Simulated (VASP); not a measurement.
Set up this calculation in VASP 6.6.1, as the native input.

* Task: single point
* Functional: PBEsol
* Potentials or basis: VASP PAW PBE potentials, release 64 (Pt, Pd)
* Cutoff: 520 eV
* k mesh: 11 × 11 × 11
* Occupations: fermi-dirac, width 0.05 eV
* Spin: no spin polarisation
* Ladder: free
* Further INCAR settings: ALGO = Normal; EDIFF = 1e-07; NBANDS = 17

The structure of PdPt lies in POSCAR:

```
PdPt
1.0
    1.3834012978      0.7987071117      4.5603668681
   -1.3834012978      0.7987071117      4.5603668681
    0.0000000000     -1.5974142234      4.5603668681
Pt Pd
1 1
Direct
    0.5014910000      0.4991010000      0.5049460000
   -0.0127130000      0.0100500000      0.0033890000
```

The cell comes from a database or a generator and needn't be the stable form of this composition.

The cell isn't the ideal one: atoms moved at random, drawn with an rms of 0.05 Å.

One way to write it, as run:

INCAR

```
PREC = Accurate
ENCUT = 520
EDIFF = 1E-7
ISMEAR = -1
SIGMA = 0.05
LREAL = F
LASPH = T
NELM = 60
ALGO = Normal
ISIF = 2
LWAVE = F
LCHARG = F
GGA = PS
NBANDS = 17
```

KPOINTS

```
Automatic mesh
0
Gamma
  11 11 11
```

Potentials or basis: VASP PAW PBE potentials, release 64 (Pt, Pd).

The run is started by

```console
$ cat potpaw_PBE.64/Pt/POTCAR potpaw_PBE.64/Pd/POTCAR > POTCAR
$ mpirun -np 1 vasp_std > vasp.out
```

It gave:

```yaml
Pressure: -6.1 GPa
Largest_force: 0.246 eV/Å
Band_gap_on_the_k_mesh: none (metal or under the smearing width)
```

Caveat: the PAW data sets were made with another functional, which shifts forces and pressure a little.

Run time: 3.8 min on 1 thread of Intel(R) Xeon(R) 6975P-C (Granite Rapids), on a shared host, peak memory 0.51 GiB.
